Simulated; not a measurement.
# ¹⁷O nuclear quadrupole resonance in S₂O₅F₂

Cell: a Materials Project structure (computed, not necessarily an observed phase).

```cif
data_S2O5F2
_symmetry_space_group_name_H-M 'P-42_1c'
_symmetry_Int_Tables_number 114
_cell_length_a 7.4942
_cell_length_b 7.4942
_cell_length_c 9.2495
_cell_angle_alpha 90.000
_cell_angle_beta 90.000
_cell_angle_gamma 90.000
loop_
_atom_site_label
_atom_site_type_symbol
_atom_site_symmetry_multiplicity
_atom_site_Wyckoff_symbol
_atom_site_fract_x
_atom_site_fract_y
_atom_site_fract_z
S S 8 e 0.5784 0.1739 0.6358
O9 O 8 e 0.5249 0.7908 0.5124
O10 O 8 e 0.3858 0.7046 0.7470
O17 O 4 d 0.5000 0.0000 0.2183
F F 8 e 0.5934 0.2576 0.0846
```

One atom of each set is listed.

The numbers come from a DFT calculation (PBEsol, plane waves and PAW, scalar-relativistic, 420 eV cutoff, Γ-centred 3×3×3 k-points, Fermi–Dirac smearing 0.02 eV).

¹⁷O: I = 5/2, Q = -25.58 mb (year-2017 value). Static lattice, zero field.

(1) Predict the zero-field ¹⁷O lines of each site.

Answers

(1) For I = 5/2 and η = 0 the lines are 3|C_Q|/20 and twice that; η pulls their ratio below 2.

| site | atoms | V_zz (10²¹ V/m²) | C_Q (MHz) | η | line frequencies (MHz) |
| --- | --- | --- | --- | --- | --- |
| O9 | 8 | 10.77 | -6.66 | 0.12 | 1.01, 1.99 |
| O10 | 8 | 10.65 | -6.59 | 0.19 | 1.03, 1.96 |
| O17 | 4 | 16.88 | -10.4 | 0.63 | 2.14, 2.93 |

At O9 and O10 V_zz points along its bond to S (within 1°) in each case. At O17 V_zz runs parallel to the line that joins its two neighbours (within 2°).

At this cell the principal stresses reach 6 GPa in size with PBEsol, which can matter for small gradients. The largest force is 1.1 eV/Å, so the atoms aren't at the calculated equilibrium and relaxing them would move these values.

Time and hardware: the run behind this (36 atoms in its input) took 82 s (wall time) on one thread of Arm Neoverse V2. Launch command: `dft run input.yaml --threads 1 --pin off --max-ram 2560MiB --backend cpu --events-out ev --progress --plain --runs-dir out`. The host was shared with other jobs. The program was a development build.
